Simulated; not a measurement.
Re$_{2}$C (P6_3/mmc): electronic heat capacity and spin susceptibility from the density of states

Method: DFT PBE, scalar-relativistic, plane waves, PAW.

Plane waves to 420 eV, a k mesh through Γ of 12×12×4 on the computed 6-atom cell and Gaussian smearing (0.10 eV); no spin polarisation.

Relaxed cell: P6_3/mmc, a = 2.859 Å, b = 2.859 Å, c = 9.892 Å, α = 90.00°, β = 90.00°, γ = 120.00°, 6 atoms in the primitive cell. Whether it is the stable form of this composition wasn't checked.

The density of states at the Fermi level is 1.511 states/eV in the cell of 6 atoms (2 formula units; both spins, tetrahedra on a 18×18×6 mesh).

Task: What Sommerfeld coefficient and Pauli susceptibility does this give?

Result: Per formula unit N(E_F) = 0.756 states/eV. γ = (π²/3) k_B² N(E_F) N_A = 2.357 mJ/(mol K²) per state/eV, so γ = 1.8 mJ/(mol K²), a mole of formula units. χ_P = μ_B² N(E_F) N_A = 3.23×10⁻⁵ emu/mol per state/eV gives 2.4×10⁻⁵ emu/mol. This is the bare band result: a measured γ of the same phase is as a rule larger by a factor 1 + λ from phonons and spin fluctuations, the spin part of χ is larger by the Stoner factor, and a measured χ also holds orbital and core terms. N(E_F) at one energy is sensitive to the mesh where the density of states has sharp peaks.

Spin-orbit coupling is left out, which matters for the bands of heavy elements.

Cost: 1 run of about 0.92 core-minutes, on Intel Xeon Platinum 8581C (Emerald Rapids) (shared hosts).